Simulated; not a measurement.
MgPd: do energies and stresses tell the same story?

These are results of DFT PBEsol, scalar-relativistic, plane waves, PAW, not measurements.

Settings: cutoff 420 eV, Γ-centred mesh 14×14×14 on the computed 2-atom cell, Gaussian smearing of 0.10 eV; no spin polarisation.

Relaxed cell: Pm-3m, a = 3.141 Å, b = 3.141 Å, c = 3.141 Å, α = 90.00°, β = 90.00°, γ = 90.00°, 2 atoms in the primitive cell. Whether it is the stable form of this composition wasn't checked.

Energies at zero smearing and pressures from the stress tensor, at volumes with shape and atoms relaxed:
| V (Å³/atom) | E − E(first) (meV/atom) | P (GPa) |
| --- | --- | --- |
| 13.640 | 0.00 | 18.04 |
| 14.105 | -43.74 | 12.30 |
| 14.570 | -72.17 | 7.48 |
| 15.035 | -87.70 | 3.42 |
| 15.500 | -92.38 | -0.01 |
| 15.965 | -87.90 | -2.90 |
| 16.430 | -75.72 | -5.34 |
| 17.050 | -49.56 | -8.00 |

Problem. Check P = −dE/dV between neighbouring volumes, and get the bulk modulus from the pressures alone.

Solution. With 1 eV/Å³ = 160.2 GPa:
```
middle V (Å³/atom)  −ΔE/ΔV (GPa) mean P (GPa)
            13.873        15.072        15.171
            14.338         9.794         9.893
            14.803         5.352         5.449
            15.268         1.610         1.703
            15.733        -1.542        -1.455
            16.198        -4.197        -4.119
            16.740        -6.758        -6.670
```

The two differ by 0.10 GPa at most. The mean of two end pressures misses the average over a step by about ΔV² P″/12, up to 0.08 GPa here; with that taken off 0.05 GPa remains. The stress is the derivative of the free energy, not of the energy at zero smearing, and with free energies 0.00 GPa remains. Around V = 15.500 Å³/atom, the two neighbours give B = −V ΔP/ΔV = 15.500 × 6.32 / 0.930 = 105.3 GPa, against B0 = 105.0 GPa from the Birch–Murnaghan fit of the energies.

Wall time of the runs with 2 atoms in the input, where recorded: PBEsol single point (8 runs), 3 to 17 s each; PBEsol cell relaxation, 15 s. They ran on one thread of Arm Neoverse V1. Launch command: `dft run input.yaml --threads 1 --pin off --max-ram 2560MiB --backend cpu --events-out ev --progress --plain --runs-dir out`. Each time covers all that its run computed. The hosts were shared, so the times are rough. The program was a development build.
